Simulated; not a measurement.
NbAs2:

```
Nb As
1.0
     4.68400   -1.69800    0.00000
     4.68400    1.69800    0.00000
    -3.83093    0.00000    6.79326
Nb As
2 4
Direct
  0.84260 0.84260 0.80350
  0.15740 0.15740 0.19650
  0.14000 0.14000 0.52800
  0.86000 0.86000 0.47200
  0.59410 0.59410 0.89160
  0.40590 0.40590 0.10840
```

Base run:

* Program: an electronic-structure code
* Functional: PBEsol
* Potentials or basis: built-in PAW
* Cutoff: 420 eV
* Density cutoff: 1680 eV
* k mesh: 9 × 9 × 4
* Occupations: fermi-dirac, width 0.05 eV
* Spin: no spin polarisation
* Hubbard terms: Nb d U = 6 eV

Its results: band gap on the k mesh none (metal or under the smearing width); pressure -0.4 GPa; largest force 0.202 eV/Å.

Q: The run is repeated on the same cell with these changes: hubbard terms from Nb d U = 6 eV to Nb d U = 2 eV. What comes out?

A: Band gap on the k mesh none (metal or under the smearing width); pressure -1.8 GPa; largest force 0.175 eV/Å.

Caveats: U without spin polarisation on a metal has little footing; the PAW data sets come from PBE, with cores solved anew for the run's functional, which leaves a small shift of forces and pressure; the U is typed as a test and isn't derived for this compound; the density of states is complete only up to the lowest level of the last band computed.

Not every run made on this cell is shown here.

Time and hardware: two timed runs behind this (inputs of 6 atoms) took 22 s of wall time each, on 2 threads of AMD EPYC 9R45 (Zen 5). Launch command: `dft run input.yaml --threads 2 --pin off --max-ram 5632MiB --backend cpu --events-out ev --progress --plain --runs-dir out`. The hosts were shared, so the times are rough. The program was a development build.
